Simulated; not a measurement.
# How SiO₂ stores the work of compression

Method: DFT PBEsol, scalar-relativistic, plane waves, PAW. Run with 420 eV cutoff, 6×6×6 k-mesh, Gaussian smearing of 0.02 eV, no spin polarisation.

Reference structure (relaxed):

```xyz
12
Lattice="-4.9409 4.2836 2.5608 4.9409 -4.2836 2.5608 4.9409 4.2836 -2.5608" Properties=species:S:1:pos:R:3 pbc="T T T"
Si    0.9138    2.9984    2.5626
Si    4.0271    1.2851    0.0018
Si    4.0271    2.9984    2.5626
Si    0.9138    1.2851    0.0018
O     0.5837    1.8246    3.6324
O     0.0000    0.0000    0.3192
O     0.5837    2.4590    1.0716
O     4.3572    2.4590    1.0716
O     2.4704    0.8445    0.1227
O     2.4704    3.4390    2.6836
O     4.9409    0.0000    0.3192
O    -0.5837    6.1081    1.0716
```

Cell and atoms were relaxed at each target pressure within the start's symmetry (Ima2), at zero temperature; other phases can be more stable under pressure. H = E + PV with P the target; E is the free energy at the smearing used, whose derivative the pressure is, per atom and counted from zero pressure. The mesh named is that at zero pressure; some other pressures ran on another.

```csv
P (GPa),V (Å³/atom),E − E0 (meV),H − H0 (meV)
0,18.066,0.0,0.0
1,17.390,2.0,110.5
4,14.903,39.5,411.6
12,10.552,233.2,1023.5
25,9.109,389.2,1810.5
```

Question: Thermodynamics gives dH/dP = V along a relaxed path. Integrate V over P by the trapezoid rule and compare with the computed enthalpies.

Answer: With 1 eV/Å³ = 160.22 GPa, each step adds the mean volume times ΔP / 160.22:
```tsv
P (GPa)	∫V dP (meV)	H − H0 (meV)	difference (meV)
1	110.7	110.5	0.1
4	413.0	411.6	1.4
12	1048.5	1023.5	25.0
25	1846.1	1810.5	35.6
```

The rule runs 35.6 meV high at 25 GPa. The volume falls by 0.68 Å³/GPa from 0 to 1 GPa, 0.83 Å³/GPa from 1 to 4 GPa, 0.54 Å³/GPa from 4 to 12 GPa, 0.11 Å³/GPa from 12 to 25 GPa, so V(P) doesn't curve upward throughout: the crystal softens on the way and loses 50 % of its volume by 25 GPa. Where V falls between two points isn't known, and the straight line between them overstates the integral where it falls early and understates it where it falls late.

Question: At 25 GPa, how much of the enthalpy change is stored energy and how much is the PV term?

Answer: E rises by 389 meV/atom and PV is 25 × 9.109 / 160.22 = 1421 meV/atom, so PV makes 79 % of ΔH. So between rival structures at high pressure a small difference in volume can outweigh the difference in energy: 1 % of this volume is worth 14.2 meV/atom at this pressure.

Question: What bulk modulus do the lowest pressures give?

Answer: From the pressures that the runs reached, -1.01 GPa (18.823 Å³) and 0.98 GPa (17.390 Å³), B = −ΔP/Δln V = 1.99 / 0.0792 = 25 GPa, a mean over that range. Where layers or molecules are held by dispersion forces, this functional describes the zero-pressure volume and B poorly.

Question: The gap is 5.669 eV at -1.01 GPa and 5.763 eV at 0.98 GPa. What pressure coefficient and volume deformation potential follow?

Answer: dE_g/dP = 47.6 meV/GPa, and a_V = dE_g/d ln V = −B dE_g/dP = -1.19 eV. The band edges lie at other k points in the two runs, so this is a mean over different edges. Gaps are Kohn–Sham gaps over the whole zone.

This form isn't the usual stable structure of the compound.

Time and hardware: 12 of the runs behind this (inputs of 12 atoms) took 27 s to 6.6 min of wall time each (median 1.7 min), on 2 threads of Arm Neoverse V2 or Intel Xeon Platinum 8259CL (Skylake/Cascade Lake). Of these: PBEsol cell relaxation, 2.2 min. Launch command: `dft run input.yaml --threads 2 --pin off --max-ram 5120MiB --backend cpu --events-out ev --progress --plain --runs-dir out`. The hosts were shared, so the times are rough. The program was a development build.
